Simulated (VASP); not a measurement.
NbRu:

```xyz
2
Lattice="3.0000 0.0000 0.0000 0.0000 3.0000 0.0000 0.0000 0.0000 3.3800" Properties=species:S:1:pos:R:3 pbc="T T T"
Ru    1.5000    1.5000    1.6900
Nb    0.0000    0.0000    0.0000
```

* Program: VASP 6.6.1
* Task: relaxation of cell and atoms
* Functional: PBE
* Potentials or basis: VASP PAW PBE potentials, release 54 (Ru_pv, Nb_sv)
* Cutoff: 600 eV
* k mesh: 9 × 9 × 8
* Occupations: fermi-dirac, width 0.05 eV
* Spin: no spin polarisation

At the start: pressure 12.7 GPa; volume 15.21 Å³/atom.

Question: How do energy, volume and symmetry change on relaxing?

Answer: Over 11 steps the energy falls by 30.2 meV/atom and the volume is 15.97 Å³/atom (+5.0 %); space group P4/mmm (No. 123, to 0.05 Å).

The path:
| step | energy change (eV) | largest force (eV/Å) | pressure (GPa) | volume (Å³) |
| --- | --- | --- | --- | --- |
| 1 | 0.0000 | 0.0000 | 12.67 | 30.42 |
| 2 | 0.2496 | 0.0000 | -21.74 | 36.03 |
| 3 | -0.0582 | 0.0000 | -0.57 | 32.02 |
| 4 | -0.0583 | 0.0000 | -0.11 | 31.96 |
| 5 | -0.0583 | 0.0000 | 0.11 | 31.92 |
| 6 | -0.0600 | 0.0000 | 0.10 | 31.92 |
| 7 | -0.0604 | 0.0000 | 0.10 | 31.92 |
| 8 | -0.0604 | 0.0000 | 0.09 | 31.92 |
| 9 | -0.0604 | 0.0000 | 0.09 | 31.92 |
| 10 | -0.0604 | 0.0000 | -0.19 | 31.96 |
| 11 | -0.0604 | 0.0000 | 0.00 | 31.94 |

Final structure:
```
Ru Nb
1.0
     3.06682    0.00000    0.00000
     0.00000    3.06682    0.00000
     0.00000    0.00000    3.39545
Ru Nb
1 1
Direct
  0.50000 0.50000 0.50000
  0.00000 0.00000 0.00000
```

Run time: the PBE cell relaxation behind this (2 atoms in its input) took 2.1 min on one MPI rank of AMD EPYC 9R45 (Zen 5). Launch command: `mpirun -np 1 vasp_std > vasp.out`. The host was shared with other jobs.
